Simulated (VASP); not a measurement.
# HoAu (Pm-3m) in VASP: a series of runs

The runs below take HoAu through electric field gradients, band structure, molecular dynamics, electron localisation function, with revPBE+D3(BJ)+U, rev-vdW-DF2+U, PBEsol+U, r2SCAN+D4+U.

Everything below comes from runs of VASP 6.6.1. Logs are shortened: lines on timing, memory, paths and dates and some standing lists are left out, and cuts for length are marked.

**1. Starting point**

It takes space group Pm-3m (No. 221, cubic). The conventional cell has a = 3.541 Å, b = 3.541 Å, c = 3.541 Å, α = 90.00°, β = 90.00°, γ = 90.00°. Au (site symmetry m-3m) has 8 Ho at 3.07 Å as nearest neighbours. Ho (site symmetry m-3m) has 8 Au at 3.07 Å as nearest neighbours.

**2. Electric field gradients, revPBE+D3(BJ)+U, collinear spin, random start (volume scaled by 0.96)**

INCAR reads:

```
SYSTEM = HoAu
ALGO = Normal
EDIFF = 1E-8
ENCUT = 520
GGA = RE
ISIF = 2
ISMEAR = -1
ISPIN = 2
IVDW = 12
LASPH = .TRUE.
LCHARG = .FALSE.
LDAU = .TRUE.
LDAUJ = 0 0
LDAUL = 2 3
LDAUPRINT = 1
LDAUTYPE = 2
LDAUU = 6 8
LEFG = .TRUE.
LMAXMIX = 6
LORBIT = 11
LREAL = .FALSE.
LWAVE = .FALSE.
MAGMOM = 0 -4.7
NELM = 100
PREC = Accurate
SIGMA = 0.02
```

HoAu.cif reads:

```cif
data_HoAu
_cell_length_a 3.49314278
_cell_length_b 3.49314278
_cell_length_c 3.49314278
_cell_angle_alpha 90.00000000
_cell_angle_beta 90.00000000
_cell_angle_gamma 90.00000000
_space_group_name_H-M_alt 'Pm-3m'
_space_group_name_Hall '-P 4 2 3'
_space_group_IT_number 221
loop_
_space_group_symop_operation_xyz
'x,y,z'
'-x,-y,-z'
'-y,x,z'
'y,-x,-z'
'-x,-y,z'
'x,y,-z'
'y,-x,z'
'-y,x,-z'
'x,-y,-z'
'-x,y,z'
'-y,-x,-z'
'y,x,z'
'-x,y,-z'
'x,-y,z'
'y,x,-z'
'-y,-x,z'
'z,x,y'
'-z,-x,-y'
'z,-y,x'
'-z,y,-x'
'z,-x,-y'
'-z,x,y'
'z,y,-x'
'-z,-y,x'
'-z,x,-y'
'z,-x,y'
'-z,-y,-x'
'z,y,x'
'-z,-x,y'
'z,x,-y'
'-z,y,x'
'z,-y,-x'
'y,z,x'
'-y,-z,-x'
'x,z,-y'
'-x,-z,y'
'-y,z,-x'
'y,-z,x'
'-x,z,y'
'x,-z,-y'
'-y,-z,x'
'y,z,-x'
'-x,-z,-y'
'x,z,y'
'y,-z,-x'
'-y,z,x'
'x,-z,y'
'-x,z,-y'
loop_
_atom_site_label
_atom_site_type_symbol
_atom_site_symmetry_multiplicity
_atom_site_Wyckoff_symbol
_atom_site_fract_x
_atom_site_fract_y
_atom_site_fract_z
_atom_site_occupancy
Au1 Au 1 a 0.0000000000 0.0000000000 0.0000000000 1
Ho1 Ho 1 b 0.5000000000 0.5000000000 0.5000000000 1
```

KPOINTS reads:

```
k-points
0
G
  10 10 10
  0 0 0
```

POSCAR reads:

```
Au Ho
 1.0000000000000000
     3.4931427799999999    0.0000000000000000    0.0000000000000000
     0.0000000000000000    3.4931427799999999    0.0000000000000000
     0.0000000000000000    0.0000000000000000    3.4931427799999999
 Au  Ho 
   1   1
Cartesian
  0.0000000000000000  0.0000000000000000  0.0000000000000000
  1.7465713899999999  1.7465713899999999  1.7465713899999999
```

Potentials or basis: VASP PAW PBE potentials, release 64 (Au, Ho).

Started as:

```
$ ase convert -i cif -o vasp HoAu.cif POSCAR
$ cat potpaw_PBE.64/Au/POTCAR potpaw_PBE.64/Ho/POTCAR > POTCAR
$ mpirun -np 1 vasp_std > vasp.out
```

OUTCAR:

```text
SYSTEM = HoAu
   EDIFF = 1E-8
   ENCUT = 520
   GGA = RE
   ISIF = 2
   ISMEAR = -1
   ISPIN = 2
   IVDW = 12
   LASPH = .TRUE.
   LORBIT = 11
   LREAL = .FALSE.
   NELM = 100
   PREC = Accurate
 IVDW          = 12

 ion  position               nearest neighbor table
   1  0.000  0.000  0.000-   2 3.03   2 3.03   2 3.03   2 3.03   2 3.03   2 3.03   2 3.03   2 3.03

   2  0.500  0.500  0.500-   1 3.03   1 3.03   1 3.03   1 3.03   1 3.03   1 3.03   1 3.03   1 3.03

  LATTYP: Found a simple cubic cell.
 ALAT       =     3.4931427800

  Lattice vectors:

 A1 = (   3.4931427800,   0.0000000000,   0.0000000000)
 A2 = (   0.0000000000,   3.4931427800,   0.0000000000)
 A3 = (   0.0000000000,   0.0000000000,   3.4931427800)

Analysis of symmetry for initial positions (statically):
=====================================================================
 Subroutine PRICEL returns:
 Original cell was already a primitive cell.

 Routine SETGRP: Setting up the symmetry group for a
 simple cubic supercell.

 Subroutine GETGRP returns: Found 48 space group operations
 (whereof 48 operations were pure point group operations)
 out of a pool of 48 trial point group operations.

The static configuration has the point symmetry O_h .

Analysis of symmetry for dynamics (positions and initial velocities):
=====================================================================
 Subroutine PRICEL returns:
 Original cell was already a primitive cell.

 Routine SETGRP: Setting up the symmetry group for a
 simple cubic supercell.

 Subroutine GETGRP returns: Found 48 space group operations
 (whereof 48 operations were pure point group operations)
 out of a pool of 48 trial point group operations.

The dynamic configuration has the point symmetry O_h .

Analysis of structural, dynamic, and magnetic symmetry:
=====================================================================
 Subroutine PRICEL returns:
 Original cell was already a primitive cell.

 Routine SETGRP: Setting up the symmetry group for a
 simple cubic supercell.

 Subroutine GETGRP returns: Found 48 space group operations
 (whereof 48 operations were pure point group operations)
 out of a pool of 48 trial point group operations.

The overall configuration has the point symmetry O_h .

 Subroutine INISYM returns: Found 48 space group operations
 (whereof 48 operations are pure point group operations),
 and found     1 'primitive' translations

----------------------------------------------------------------------------------------

                                     Primitive cell

  volume of cell :      42.6235

[... 191 lines left out ...]
  o =  0.0051  v = -0.0000 -0.0000  0.0000 -0.0000 -0.0006  1.0000 -0.0005  0.0000  0.0000  0.0000  0.0000  0.0000  0.0000  0.0000      0.0000  0.0000  0.0000  0.0000  0.0000  0.0000  0.0000  0.0000  0.0000  0.0000  0.0000  0.0000  0.0000  0.0000
  o =  0.0072  v =  0.0000  1.0000 -0.0000 -0.0000 -0.0000  0.0000 -0.0000  0.0000  0.0000  0.0000  0.0000  0.0000  0.0000  0.0000      0.0000  0.0000  0.0000  0.0000  0.0000  0.0000  0.0000  0.0000  0.0000  0.0000  0.0000  0.0000  0.0000  0.0000
  o =  0.9911  v =  0.0000  0.0000  0.0000  1.0000  0.0002  0.0000 -0.0002  0.0000  0.0000  0.0000  0.0000  0.0000  0.0000  0.0000      0.0000  0.0000  0.0000  0.0000  0.0000  0.0000  0.0000  0.0000  0.0000  0.0000  0.0000  0.0000  0.0000  0.0000
  o =  0.9911  v =  0.0000  0.0000 -0.0000 -0.0003  0.6124 -0.0000 -0.7906  0.0000  0.0000  0.0000  0.0000  0.0000  0.0000  0.0000      0.0000  0.0000  0.0000  0.0000  0.0000  0.0000  0.0000  0.0000  0.0000  0.0000  0.0000  0.0000  0.0000  0.0000
  o =  0.9911  v =  0.7906 -0.0000  0.6124  0.0000 -0.0000  0.0000  0.0000  0.0000  0.0000  0.0000  0.0000  0.0000  0.0000  0.0000      0.0000  0.0000  0.0000  0.0000  0.0000  0.0000  0.0000  0.0000  0.0000  0.0000  0.0000  0.0000  0.0000  0.0000
  o =  0.9939  v =  0.0000  0.0000  0.0000  0.0000  0.0000  0.0000  0.0000  0.7906  0.0000  0.6124  0.0000  0.0000  0.0000 -0.0000      0.0000  0.0000  0.0000  0.0000  0.0000  0.0000  0.0000  0.0000  0.0000  0.0000  0.0000  0.0000  0.0000  0.0000
  o =  0.9939  v =  0.0000  0.0000  0.0000  0.0000  0.0000  0.0000  0.0000  0.0000  0.0000  0.0000 -0.0015 -0.6124 -0.0000  0.7906      0.0000  0.0000  0.0000  0.0000  0.0000  0.0000  0.0000  0.0000  0.0000  0.0000  0.0000  0.0000  0.0000  0.0000
  o =  0.9939  v =  0.0000  0.0000  0.0000  0.0000  0.0000  0.0000  0.0000 -0.0000 -0.0000 -0.0000  1.0000 -0.0009  0.0000  0.0012      0.0000  0.0000  0.0000  0.0000  0.0000  0.0000  0.0000  0.0000  0.0000  0.0000  0.0000  0.0000  0.0000  0.0000
  o =  0.9957  v =  0.0000  0.0000  0.0000  0.0000  0.0000  0.0000  0.0000  0.0000 -0.0000 -0.0000 -0.0000  0.0004  1.0000  0.0003      0.0000  0.0000  0.0000  0.0000  0.0000  0.0000  0.0000  0.0000  0.0000  0.0000  0.0000  0.0000  0.0000  0.0000
  o =  0.9957  v =  0.0000  0.0000  0.0000  0.0000  0.0000  0.0000  0.0000  0.6124 -0.0000 -0.7906 -0.0000 -0.0000 -0.0000 -0.0000      0.0000  0.0000  0.0000  0.0000  0.0000  0.0000  0.0000  0.0000  0.0000  0.0000  0.0000  0.0000  0.0000  0.0000
  o =  0.9957  v =  0.0000  0.0000  0.0000  0.0000  0.0000  0.0000  0.0000  0.0000  0.0000 -0.0000 -0.0000  0.7906 -0.0005  0.6124      0.0000  0.0000  0.0000  0.0000  0.0000  0.0000  0.0000  0.0000  0.0000  0.0000  0.0000  0.0000  0.0000  0.0000
  o =  0.9961  v =  0.0000  0.0000  0.0000  0.0000  0.0000  0.0000  0.0000  0.0000  1.0000 -0.0000  0.0000 -0.0000  0.0000 -0.0000      0.0000  0.0000  0.0000  0.0000  0.0000  0.0000  0.0000  0.0000  0.0000  0.0000  0.0000  0.0000  0.0000  0.0000

 number of electron      32.0000016 magnetization      -4.0370510

 Free energy of the ion-electron system (eV)
  ---------------------------------------------------
  ext. energy  EPLUGINS =         0.00000000
  ---------------------------------------------------
  free energy    TOTEN  =        -5.84473713 eV

  energy without entropy =       -5.84387300  energy(sigma->0) =       -5.84430507

 E-fermi :   6.3982     XC(G=0): -11.6482

 val. band max:        6.3958515200   @ k =   0.3000   0.3000   0.2000
 cond. band min:       6.4205816699   @ k =   0.4000   0.0000   0.0000
 fundamental gap:      0.0247301499
 Fermi energy:         6.3981796311

 spin component 1

 k-point     1 :       0.0000    0.0000    0.0000
  band No.  band energies     occupation
      1     -42.0249      1.00000
      2     -17.0452      1.00000
      3     -17.0452      1.00000
      4     -17.0452      1.00000
      5      -1.3904      1.00000
      6      -0.8194      1.00000
[... 1193 lines left out ...]
     21       8.4029      0.00000
     22      10.4700      0.00000

 [... further k-points ...]

------------------------ aborting loop because EDIFF is reached ----------------------------------------

 Edisp (eV)   -1.86717

 E8    (eV) :    -1.3768

  FORCE on cell =-STRESS in cart. coord.  units (eV):
  Direction    XX          YY          ZZ          XY          YZ          ZX
  --------------------------------------------------------------------------------------
  -------------------------------------------------------------------------------------
  Total       0.86654     0.86654     0.86654     0.00000     0.00000    -0.00000
  in kB      32.57225    32.57225    32.57225     0.00000     0.00000    -0.00000
  external pressure =       32.57 kB  Pullay stress =        0.00 kB

 VOLUME and BASIS-vectors are now :
 -----------------------------------------------------------------------------
  energy-cutoff  :      520.00
  volume of cell :       42.62
      direct lattice vectors                 reciprocal lattice vectors
     3.493142780  0.000000000  0.000000000     0.286275158  0.000000000  0.000000000
     0.000000000  3.493142780  0.000000000     0.000000000  0.286275158  0.000000000
     0.000000000  0.000000000  3.493142780     0.000000000  0.000000000  0.286275158

 POSITION                                       TOTAL-FORCE (eV/Angst)
 -----------------------------------------------------------------------------------
      0.00000      0.00000      0.00000         0.000000      0.000000      0.000000
      1.74657      1.74657      1.74657         0.000000      0.000000      0.000000
 -----------------------------------------------------------------------------------
    total drift:                                0.000000      0.000000      0.000000

  FREE ENERGIE OF THE ION-ELECTRON SYSTEM (eV)
  ---------------------------------------------------
  free  energy   TOTEN  =        -7.7119112306 eV

  energy  without entropy=       -7.7110471010  energy(sigma->0) =       -7.71147917

 Electric field gradients (V/A^2)
---------------------------------------------------------------------
 ion       V_xx      V_yy      V_zz      V_xy      V_xz      V_yz
---------------------------------------------------------------------
   1      -0.000    -0.000    -0.000     0.000     0.000    -0.000
   2       0.000     0.000    -0.000    -0.000     0.000     0.000
---------------------------------------------------------------------

 Electric field gradients after diagonalization (V/A^2)
 (convention: |V_zz| > |V_xx| > |V_yy|)
----------------------------------------------------------------------
 ion       V_xx      V_yy      V_zz     asymmetry (V_yy - V_xx)/ V_zz
----------------------------------------------------------------------
   1      -0.000    -0.000    -0.000      -0.291
   2       0.000     0.000    -0.000       0.531
----------------------------------------------------------------------

           NMR quadrupolar parameters

 Cq : quadrupolar parameter    Cq=e*Q*V_zz/h
 eta: asymmetry parameters     (V_yy - V_xx)/ V_zz
 Q  : nuclear electric quadrupole moment in mb (millibarn)
----------------------------------------------------------------------
 ion       Cq(MHz)       eta       Q (mb)
----------------------------------------------------------------------
   1      -0.000      -0.291       1.000
   2      -0.000       0.531       1.000
----------------------------------------------------------------------

 total charge

# of ion       s       p       d       f       tot
--------------------------------------------------
    1        0.753   0.373   8.938   0.000  10.065
    2        2.114   5.753   0.551   9.954  18.373
--------------------------------------------------
tot          2.867   6.126   9.489   9.954  28.437

 magnetization (x)

# of ion       s       p       d       f       tot
--------------------------------------------------
    1        0.010  -0.001   0.007   0.000   0.017
    2       -0.006   0.030  -0.034  -3.967  -3.978
--------------------------------------------------
tot          0.004   0.029  -0.027  -3.967  -3.961
```

Run time: 9.2 min. Hardware: 1 thread of Intel Xeon Platinum 8488C (Sapphire Rapids), shared host; peak memory 0.28 GiB.

Results:

| Quantity | Value |
| --- | --- |
| Free energy | -7.7119 eV |
| Pressure | 3.3 GPa |
| Band gap on the k mesh | none (metal or under the smearing width) |
| Net moment | -4.04 μB per cell |
| Site moments | Au +0.02; Ho -3.98 μB |
| Valence electrons inside the program's atomic spheres | Au 10.06; Ho 18.37 |
| Dispersion energy per atom | -0.934 eV |

Levels at points of the mesh, in eV from the Fermi level:
Spin up:
```tsv
k point	band 11	band 12	band 13	band 14	band 15	band 16	band 17	band 18
(0.00, 0.00, 0.00)	-5.97	-5.97	-5.97	0.85	0.96	0.96	1.73	1.73
(0.50, 0.00, 0.00)	-5.95	-5.83	-3.53	-3.21	0.12	0.90	1.76	1.82
(0.50, 0.50, 0.00)	-6.49	-5.34	-3.13	0.52	0.52	0.76	1.45	1.87
(0.50, 0.50, 0.50)	-5.31	-5.31	-1.68	-1.68	-1.68	-0.24	1.85	1.85
```
Spin down:
```tsv
k point	band 16	band 17	band 18	band 19	band 20	band 21
(0.00, 0.00, 0.00)	-5.95	-5.95	0.78	0.78	4.80	4.80
(0.50, 0.00, 0.00)	-5.76	-3.69	-3.32	-0.06	1.40	1.40
(0.50, 0.50, 0.00)	-5.34	-3.22	0.50	0.50	1.27	3.86
(0.50, 0.50, 0.50)	-5.31	-1.91	-1.91	-1.91	0.69	6.36
```

Electric field gradients, principal values (V/Å²):
```csv
atom,Vxx,Vyy,Vzz
1 Au,0.000,0.000,0.000
2 Ho,0.000,0.000,0.000
```

Eigenvalues of the final occupation matrices:
| site | spin | trace | eigenvalues |
| --- | --- | --- | --- |
| site 1 d | 1 | 4.50 | 0.89 0.89 0.89 0.91 0.91 |
| site 1 d | 2 | 4.49 | 0.89 0.89 0.89 0.91 0.91 |
| site 2 f | 1 | 3.00 | 0.01 0.01 0.01 0.01 0.99 0.99 0.99 |
| site 2 f | 2 | 6.96 | 0.99 0.99 0.99 1.00 1.00 1.00 1.00 |

Caveat: the magnetic or orbital state may not be the lowest; the PAW data sets were made with another functional, which shifts forces and pressure a little; pairwise dispersion overbinds metals, which lowers pressure and volume.

(Part 1 of 2 ends here.)
